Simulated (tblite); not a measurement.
## TlBiTe$_{2}$: one setting at a time in tblite

Simulated with tblite 0.8.0. This is a test of settings. The cell began as a measured structure and was relaxed with r2SCAN in plane waves (unnamed code). All runs are without spin polarisation.

The symmetry is R-3m (No. 166, trigonal); a = 4.555 Å, c = 23.817 Å in the conventional setting, 35.66 Å³ an atom. Tl is surrounded by 6 Te at 3.43 Å; Bi is surrounded by 6 Te at 3.17 Å; Te is surrounded by 3 Bi at 3.17 Å and 3 Tl at 3.43 Å.

The base run uses GFN2-xTB on a cluster of 108 atoms.

```python
import json
from ase import Atoms
from ase.build import make_supercell
from ase.units import Bohr, GPa, Hartree
from tblite.interface import Calculator

atoms = Atoms(['Tl', 'Bi', 'Te', 'Te'],
              cell=[[2.2773868, 1.31484988, 7.93885634], [-2.2773868, 1.31484988, 7.93885634], [0.0, -2.62969976, 7.93885634]],
              scaled_positions=[[0.0, 0.0, 0.0], [0.5, 0.5, 0.5], [0.759132997, 0.759132997, 0.759132997], [0.240867003, 0.240867003, 0.240867003]],
              pbc=True)
cluster = make_supercell(atoms, [[3, -3, 0], [0, 3, -3], [1, 1, 1]])
calc = Calculator('GFN2-xTB', cluster.numbers, cluster.positions / Bohr, lattice=cluster.cell[:] / Bohr, periodic=cluster.pbc)
calc.set('temperature', 0.02 / Hartree)
calc.set('max-iter', 150)
res = calc.singlepoint()
levels = res.get('orbital-energies') * Hartree
nv = round(res.get('orbital-occupations').sum() / 2)
cells = len(cluster) // len(atoms)
out = {'energy_per_cell': res.get('energy') * Hartree / cells, 'homo': levels[nv - 1], 'lumo': levels[nv],
       'stress': (-res.get('virial') * Hartree / cluster.get_volume() / GPa).tolist(), 'charges': res.get('charges')[:len(atoms)].tolist(), 'electrons': 2 * nv / cells}
json.dump(out, open('results.json', 'w'))
for key, value in out.items():
    print(key, value)
```

Command: `python run.py`. It took 8.3 s on 1 thread of Arm Neoverse V1, with other jobs on the host, peak memory 0.16 GiB.

It converged with a gap of 0.57 eV and a pressure of -2.01 GPa (positive in compression). xTB was fitted to molecules, so gaps, charges and pressures of solids can be far off.

Each further run moved one setting: method (Hamiltonian); accuracy (scale of the thresholds); temperature (electronic temperature in eV); max-iter (limit on cycles); cluster (size of the cluster in conventional cells). Changes are from the base run, which isn't itself converged in every setting; energies of another Hamiltonian, functional, basis or charge aren't compared, and those at a high electronic temperature are mostly its entropy term.

```csv
setting,how it ended,gap change (eV),energy change (meV/atom),pressure change (GPa),time (s)
method = IPEA1-xTB,converged,-0.37,–,-6.74,4
accuracy = 0.01,converged,0.00,0.0,0.00,10
temperature = 0.1,converged,0.00,-0.3,-0.02,8.6
max-iter = 5 (poor on purpose),not converged,–,–,–,6.1
cluster = 1x1x1 (poor on purpose),converged,-0.51,2857.5,24.01,1.2
```

accuracy = 0.01 changes nothing that matters here. temperature = 0.1 changes nothing that matters here. With max-iter = 5 the cycle ended unconverged.

The end of the log, shortened, for max-iter = 5:

```
------------------------------------------------------------
  cycle        total energy    energy error   density error
------------------------------------------------------------
      1     -270.1897905040  -2.7045713E+02   3.0086574E-01
      2     -190.2097102047   7.9980080E+01   5.9109585E-01
      3     -269.1986985647  -7.8988988E+01   2.1052967E-01
      4     -277.9258933990  -8.7271948E+00   1.1483023E-01
      5     -278.5149499617  -5.8905656E-01   9.7597064E-02
------------------------------------------------------------
 total:                                   5.478 sec
tblite.exceptions.TBLiteRuntimeError: SCF not converged in 5 cycles
```

Spin-orbit coupling is left out; in compounds of Pb, Bi, Tl or Hg it can lower a gap by up to about 1 eV, split its edges or invert the bands.
